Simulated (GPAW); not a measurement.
# GaP (P6_3mc) in GPAW: notebook

The runs below take GaP through single point, with PBE.

Program: GPAW 26.7.0. These are calculated values, not measurements. Logs are shortened: lines on timing, memory, paths and dates and some standing lists are left out, and cuts for length are marked. The log counts tension as positive stress, the text compression.

## 1. Starting point

It takes space group P6_3mc (No. 186, hexagonal). Conventional cell: a = 3.842 Å, b = 3.842 Å, c = 6.333 Å, α = 90.00°, β = 90.00°, γ = 120.00°. Ga (site symmetry 3m) has 4 P at 2.36 to 2.37 Å as nearest neighbours. Around P (site symmetry 3m) lie 4 Ga at 2.36 to 2.37 Å.

Measurements of this composition are mostly on another form, of space group No. 216.

## 2. Single point, PBE

The input, run.py:

```python
from ase.dft.bandgap import bandgap
from ase.io import read, write
from ase.units import GPa
from gpaw import GPAW, PW

atoms = read('GaP.xyz')

calc = GPAW(mode=PW(700),
            xc='PBE',
            kpts={'size': (6, 6, 3), 'gamma': True},
            occupations={'name': 'fermi-dirac', 'width': 0.05},
            nbands=18,
            convergence={'density': 1e-05, 'energy': 1e-05},
            maxiter=60,
            txt='gpaw.txt')
atoms.calc = calc
energy = atoms.get_potential_energy()
forces = atoms.get_forces()
stress = atoms.get_stress()
calc.write('gs.gpw')
write('result.traj', atoms)
print(f'Energy: {energy:.6f} eV')
print('Forces (eV/A):')
print(forces.round(4))
print('Stress (GPa):', (stress / GPa).round(3))
print('Fermi level:', round(calc.get_fermi_level(), 4), 'eV')
print(f'Gap: {bandgap(calc)[0]:.4f} eV, direct: {bandgap(calc, direct=True)[0]:.4f} eV')
```

The input, GaP.xyz:

```xyz
4
Lattice="3.8417188846 0.0000000000 0.0000000000 -1.9208594423 3.3270261483 0.0000000000 0.0000000000 0.0000000000 6.3329327300" Properties=species:S:1:pos:R:3 pbc="T T T"
Ga    -0.0000000002      2.2180174323      0.0003450815
Ga     1.9208594425      1.1090087160      3.1668114465
P     -0.0000000002      2.2180174323      2.3681717595
P      1.9208594425      1.1090087160      5.5346381245
```

Potentials or basis: GPAW PAW data sets (gpaw-data 1.2.1), pw.

The run is started by

```console
> OMP_NUM_THREADS=1 python run.py
```

gpaw.txt:

```text
__  _  _
 | _ |_)|_||  |
 |__||  | ||/\| - 26.7.0

Input parameters:
  mode=PW(ecut=700.0),
  convergence={'density': 1e-05, 'energy': 1e-05},
  kpts=MonkhorstPack(size=(6, 6, 3), gamma=True),
  maxiter=60,
  nbands=18,
  occupations=Occupations(name='fermi-dirac', width=0.05),
  xc=XC(name='PBE')

Diagonalizing LCAO Hamiltonian
Converting LCAO to pw mode

            P

            Ga
        P

        Ga

Atoms  # Å, Bohr magnetons
|   | symbol |         x |        y |        z |    initial magnetic moments |
|---|--------|-----------|----------|----------|-----------------------------|
| 0 |     Ga | -0.000000 | 2.218017 | 0.000345 | ( 0.0000,  0.0000,  0.0000) |
| 1 |     Ga |  1.920859 | 1.109009 | 3.166811 | ( 0.0000,  0.0000,  0.0000) |
| 2 |      P | -0.000000 | 2.218017 | 2.368172 | ( 0.0000,  0.0000,  0.0000) |
| 3 |      P |  1.920859 | 1.109009 | 5.534638 | ( 0.0000,  0.0000,  0.0000) |

Unit cell  # Å
| periodic |         x |        y |        z |  lengths |     angles |
|----------|-----------|----------|----------|----------|------------|
|      yes |  3.841719 | 0.000000 | 0.000000 | 3.841719 |  90.000000 |
|      yes | -1.920859 | 3.327026 | 0.000000 | 3.841719 |  90.000000 |
|      yes |  0.000000 | 0.000000 | 6.332933 | 6.332933 | 120.000000 |

Number of symmetries: 6
Symmetry operations  # r_c * U_cc + t_c -> r_c
|   | kind |            matrix            |
|---|------|------------------------------|
| 0 |  σ   |  1, 1, 0,  0,-1, 0,  0, 0, 1 |
| 1 |  E   |  1, 0, 0,  0, 1, 0,  0, 0, 1 |
| 2 |  C3  |  0, 1, 0, -1,-1, 0,  0, 0, 1 |
| 3 |  σ   |  0,-1, 0, -1, 0, 0,  0, 0, 1 |
| 4 |  σ   | -1, 0, 0,  1, 1, 0,  0, 0, 1 |
| 5 |  C3  | -1,-1, 0,  1, 0, 0,  0, 0, 1 |

BZ-sampling:
  Number of BZ points: 108
  Number of IBZ points: 17

  Monkhorst-Pack size: [6, 6, 3]
  Monkhorst-Pack shift: [0.08333333333333333, 0.08333333333333333, 0.0]

K-points  # in reciprocal-cell coordinates
|     |                                coordinates |     weight |
|-----|--------------------------------------------|------------|
|   0 | (  0.00000000,   0.00000000,   0.00000000) | 0.00925926 |
|   1 | (  0.00000000,   0.00000000,   0.33333333) | 0.01851852 |
|   2 | (  0.16666667,   0.00000000,  -0.33333333) | 0.05555556 |
|   3 | (  0.16666667,   0.00000000,   0.00000000) | 0.05555556 |
|   4 | (  0.16666667,   0.00000000,   0.33333333) | 0.05555556 |
|   5 | (  0.33333333,  -0.16666667,   0.00000000) | 0.05555556 |
|   6 | (  0.33333333,  -0.16666667,   0.33333333) | 0.11111111 |
|   7 | (  0.33333333,   0.00000000,  -0.33333333) | 0.05555556 |
|   8 | (  0.33333333,   0.00000000,   0.00000000) | 0.05555556 |
|   9 | (  0.33333333,   0.00000000,   0.33333333) | 0.05555556 |
| ... |                                            |            |
|  16 | (  0.50000000,   0.50000000,   0.33333333) | 0.05555556 |

Plane wave coefficients: 3420
Cutoff: 700.0 eV

Spin-components: 1 (collinear spins)
Bands:           18
Projectors:      20
Spin-degeneracy: 2
Datatype:        complex128

Parallelization:
  kpt:    1
  domain: 1
  band:   1

Density:
  Valence electrons: 16.0
  Components: 1
  Grid points: [24 24 40]
  Charge: 0.0  # |e|

Potential:
  Grid points: [24 24 40]

species:
  Ga:
    name:    Gallium
    Z:       31.0
    valence: 3
    core:    28
    charge:  0.0  # [|e|]
    compensation charges:
      type: gauss
      rc: 0.37  # [Å]
      lmax: 2
    cutoffs:
      filter: 2.06  # [Å]
      core: 4.17  # [Å]
    projectors
    | kind |    occ | energy [eV] | rcut [Å] |
    |------|--------|-------------|----------|
    |   4s |  2.000 |      -8.945 |    1.164 |
    |   4p |  1.000 |      -2.580 |    1.164 |
    |    s |        |      18.266 |    1.164 |
    |    p |        |      24.631 |    1.164 |
    |    d |        |       0.000 |    1.164 |

    Using partial waves for Ga as LCAO basis

  P:
    name:    Phosphorus
    Z:       15.0
    valence: 5
    core:    10
    charge:  0.0  # [|e|]
    compensation charges:
      type: gauss
      rc: 0.30  # [Å]
      lmax: 2
    cutoffs:
      filter: 1.69  # [Å]
      core: 1.81  # [Å]
    projectors
    | kind |    occ | energy [eV] | rcut [Å] |
    |------|--------|-------------|----------|
    |   3s |  2.000 |     -13.968 |    0.953 |
    |   3p |  3.000 |      -5.506 |    0.953 |
    |    s |        |      13.244 |    0.953 |
    |    p |        |      21.705 |    0.953 |
    |    d |        |       0.000 |    0.953 |

    Using partial waves for P as LCAO basis

Reference energy: -124375.170375  # eV

eigensolver:
  PPCG
  Converge bands: occupied
  niter=2

density mixing:
  MSR1-Mixer
  Pratt-step length: 0.05
  Maximum mixing coefficient: 0.75
  Old densities: 10
  SVD Regularization: 0.005
  Good broyden scale: 1.0
  Trust region scale: 1.0
  Backstep threshold: 4.0
  History deletion threshold: 6.0
  Fourier metric: weight=20.0, sigma=0.015

occupation numbers:
  Fermi-Dirac:
    width: 0.0500  # eV

poisson solver:
  ecut: 5600.0  # eV

xc functional:
  name: PBE with 2 nearest neighbor stencil

convergence criteria:
- Maximum integral of absolute [dens]ity change: 1e-05 electrons / valence electron
- Maximum [total energy] change in last 3 cyles: 1e-05 eV / valence electron
- Maximum integral of absolute [eigenst]ate change: 4e-08 eV^2 / valence electron
maximum number of iterations: 60

SCF iterations
|iter     | |      energy | eigst |  dens |
|---------|-|-------------|-------|-------|
|iter:   1| |  -18.393923 | -0.27 |       |
|iter:   2| |  -18.325793 | -2.24 | -0.83 |
|iter:   3| |  -18.019733 | -1.79 | -0.87 |
|iter:   4| |  -18.021617 | -3.25 | -1.50 |
|iter:   5| |  -18.022267 | -4.27 | -2.04 |
|iter:   6| |  -18.022365 | -5.47 | -2.75 |
|iter:   7| |  -18.022360c| -6.38 | -3.44 |
|iter:   8| |  -18.022360c| -7.75c| -3.92 |
|iter:   9| |  -18.022360c| -7.87c| -4.54 |
|iter:  10| |  -18.022360c| -8.70c| -5.18c|

Converged in 10 steps
Energy contributions relative to reference atoms: (reference = -124375.170375)

Energy contributions:
  Kinetic:          48.998876
  Coulomb:         -42.900514
  Zero:              0.028946
  External:          0.000000
  Xc:              -24.149668
  Entropy:          -0.000000
  Spinorbit:         0.000000
  ----------------------------
  Free energy:     -18.022360
  Extrapolated:    -18.022360

dipole moment: (-0.000027, -0.000046, -12.692681)  # |e|*Ang

Fermi level: 5.774
Eigenvalues  # (at kpt = [0.000, 0.000, 0.000])
| band index |      eig [eV] | occ [0-2] |
|------------|---------------|-----------|
|          0 |        -7.516 |     2.000 |
|          1 |        -5.605 |     2.000 |
|          2 |        -1.657 |     2.000 |
|          3 |         3.823 |     2.000 |
|          4 |         3.823 |     2.000 |
|          5 |         4.878 |     2.000 |
[... 8 lines left out ...]
|         14 |        10.613 |     0.000 |
|         15 |        12.965 |     0.000 |
|        ... |               |           |
|         17 |        13.516 |     0.000 |

Gap: 1.412 eV
Transition (v -> c):
  (s=0, k=0, n=7, [0.00, 0.00, 0.00]) -> (s=0, k=0, n=8, [0.00, 0.00, 0.00])
No difference between direct/indirect transitions

Forces  # eV/Ang
|        x |       y |        z |
|----------|---------|----------|
|  0.00000 | 0.00000 |  0.01474 |  # Ga   0
| -0.00000 | 0.00000 |  0.01475 |  # Ga   1
|  0.00000 | 0.00000 | -0.01473 |  # P    2
| -0.00000 | 0.00000 | -0.01481 |  # P    3

Stress tensor  # eV/Ang^3
|         x |         y |         z |
|-----------|-----------|-----------|
| -0.028748 | -0.000000 |  0.000000 |
| -0.000000 | -0.028748 |  0.000000 |
|  0.000000 |  0.000000 | -0.027910 |

# Writing to gs.gpw (mode='')
```

It took 16 s on 1 thread of Arm Neoverse V2, shared host; peak memory 0.18 GiB.

What came out:

* Free energy: -18.0224 eV
* Pressure: 4.6 GPa
* Largest force: 0.015 eV/Å
* Band gap on the k mesh: 1.41 eV, direct

Forces in eV/Å, atoms in the order of the input:
```
Ga   0.000  0.000  0.015
Ga   0.000  0.000  0.015
P    0.000  0.000 -0.015
P    0.000  0.000 -0.015
```

Stress tensor (GPa, compression positive):
```
4.61 0.00 0.00
0.00 4.61 0.00
0.00 0.00 4.47
```

Caveat: an odd mesh through Γ misses points on the zone boundary, where band edges often lie.

## 3. Single point, PBE

Changes to run.py since step 2:

```diff
@@ -5,5 +5,5 @@
 
-atoms = read('GaP.xyz')
+atoms = read('POSCAR')
 
-calc = GPAW(mode=PW(700),
+calc = GPAW(mode=PW(600),
             xc='PBE',
@@ -13,3 +13,3 @@
             convergence={'density': 1e-05, 'energy': 1e-05},
-            maxiter=60,
+            maxiter=100,
             txt='gpaw.txt')
```

The input, POSCAR:

```
GaP
1.0
    3.8417188846      0.0000000000      0.0000000000
   -1.9208594423      3.3270261483      0.0000000000
    0.0000000000      0.0000000000      6.3329327300
Ga P
2 2
Direct
    0.3333333333      0.6666666667      0.0000544900
    0.6666666667      0.3333333333      0.5000544900
    0.3333333333      0.6666666667      0.3739455100
    0.6666666667      0.3333333333      0.8739455100
```

Potentials or basis: GPAW PAW data sets (gpaw-data 1.2.1), pw.

The run is started by

```console
> OMP_NUM_THREADS=1 python run.py
```

gpaw.txt:

```text
__  _  _
 | _ |_)|_||  |
 |__||  | ||/\| - 26.7.0

Input parameters:
  mode=PW(ecut=600.0),
  convergence={'density': 1e-05, 'energy': 1e-05},
  kpts=MonkhorstPack(size=(6, 6, 3), gamma=True),
  maxiter=100,
  nbands=18,
  occupations=Occupations(name='fermi-dirac', width=0.05),
  xc=XC(name='PBE')

Diagonalizing LCAO Hamiltonian
Converting LCAO to pw mode

            P

            Ga
        P

        Ga

Atoms  # Å, Bohr magnetons
|   | symbol |         x |        y |        z |    initial magnetic moments |
|---|--------|-----------|----------|----------|-----------------------------|
| 0 |     Ga | -0.000000 | 2.218017 | 0.000345 | ( 0.0000,  0.0000,  0.0000) |
| 1 |     Ga |  1.920859 | 1.109009 | 3.166811 | ( 0.0000,  0.0000,  0.0000) |
| 2 |      P | -0.000000 | 2.218017 | 2.368172 | ( 0.0000,  0.0000,  0.0000) |
| 3 |      P |  1.920859 | 1.109009 | 5.534638 | ( 0.0000,  0.0000,  0.0000) |

Unit cell  # Å
| periodic |         x |        y |        z |  lengths |     angles |
|----------|-----------|----------|----------|----------|------------|
|      yes |  3.841719 | 0.000000 | 0.000000 | 3.841719 |  90.000000 |
|      yes | -1.920859 | 3.327026 | 0.000000 | 3.841719 |  90.000000 |
|      yes |  0.000000 | 0.000000 | 6.332933 | 6.332933 | 120.000000 |

Number of symmetries: 6
Symmetry operations  # r_c * U_cc + t_c -> r_c
|   | kind |            matrix            |
|---|------|------------------------------|
| 0 |  σ   |  1, 1, 0,  0,-1, 0,  0, 0, 1 |
| 1 |  E   |  1, 0, 0,  0, 1, 0,  0, 0, 1 |
[... 132 lines left out ...]
- Maximum integral of absolute [eigenst]ate change: 4e-08 eV^2 / valence electron
maximum number of iterations: 100

SCF iterations
|iter     | |      energy | eigst |  dens |
|---------|-|-------------|-------|-------|
|iter:   1| |  -18.391685 | -0.28 |       |
|iter:   2| |  -18.323560 | -2.25 | -0.83 |
|iter:   3| |  -18.017647 | -1.79 | -0.87 |
|iter:   4| |  -18.019532 | -3.24 | -1.50 |
|iter:   5| |  -18.020179 | -4.27 | -2.04 |
|iter:   6| |  -18.020272 | -5.51 | -2.76 |
|iter:   7| |  -18.020273c| -6.69 | -3.70 |
|iter:   8| |  -18.020273c| -7.45c| -3.90 |
|iter:   9| |  -18.020273c| -7.68c| -4.45 |
|iter:  10| |  -18.020273c| -8.63c| -5.27c|

Converged in 10 steps
Energy contributions relative to reference atoms: (reference = -124375.170375)

Energy contributions:
  Kinetic:          49.005069
  Coulomb:         -42.905229
  Zero:              0.029903
  External:          0.000000
  Xc:              -24.150016
  Entropy:          -0.000000
  Spinorbit:         0.000000
  ----------------------------
  Free energy:     -18.020273
  Extrapolated:    -18.020273

dipole moment: (-0.000025, -0.000047, -12.680843)  # |e|*Ang

Fermi level: 5.774
Eigenvalues  # (at kpt = [0.000, 0.000, 0.000])
| band index |      eig [eV] | occ [0-2] |
|------------|---------------|-----------|
|          0 |        -7.516 |     2.000 |
|          1 |        -5.605 |     2.000 |
|          2 |        -1.657 |     2.000 |
|          3 |         3.823 |     2.000 |
|          4 |         3.823 |     2.000 |
|          5 |         4.878 |     2.000 |
[... 8 lines left out ...]
|         14 |        10.613 |     0.000 |
|         15 |        12.965 |     0.000 |
|        ... |               |           |
|         17 |        13.517 |     0.000 |

Gap: 1.412 eV
Transition (v -> c):
  (s=0, k=0, n=7, [0.00, 0.00, 0.00]) -> (s=0, k=0, n=8, [0.00, 0.00, 0.00])
No difference between direct/indirect transitions

Forces  # eV/Ang
|        x |       y |        z |
|----------|---------|----------|
|  0.00000 | 0.00000 |  0.01472 |  # Ga   0
| -0.00000 | 0.00000 |  0.01474 |  # Ga   1
|  0.00000 | 0.00000 | -0.01475 |  # P    2
| -0.00000 | 0.00000 | -0.01475 |  # P    3

Stress tensor  # eV/Ang^3
|         x |         y |         z |
|-----------|-----------|-----------|
| -0.028755 | -0.000000 |  0.000000 |
| -0.000000 | -0.028755 | -0.000000 |
|  0.000000 | -0.000000 | -0.027917 |

# Writing to gs.gpw (mode='')
```

Wall time 15 s (1 thread of Arm Neoverse V2, shared host); peak memory 0.17 GiB.

What came out:

```
Free energy            : -18.0203 eV
Pressure               : 4.6 GPa
Largest force          : 0.015 eV/Å
Band gap on the k mesh : 1.41 eV, direct
```

Forces in eV/Å, atoms in the order of the input:
```
Ga   0.000  0.000  0.015
Ga   0.000  0.000  0.015
P    0.000  0.000 -0.015
P    0.000  0.000 -0.015
```

Stress tensor (GPa, compression positive):
```
4.61 0.00 0.00
0.00 4.61 0.00
0.00 0.00 4.47
```

Caveat: an odd mesh through Γ misses points on the zone boundary, where band edges often lie.
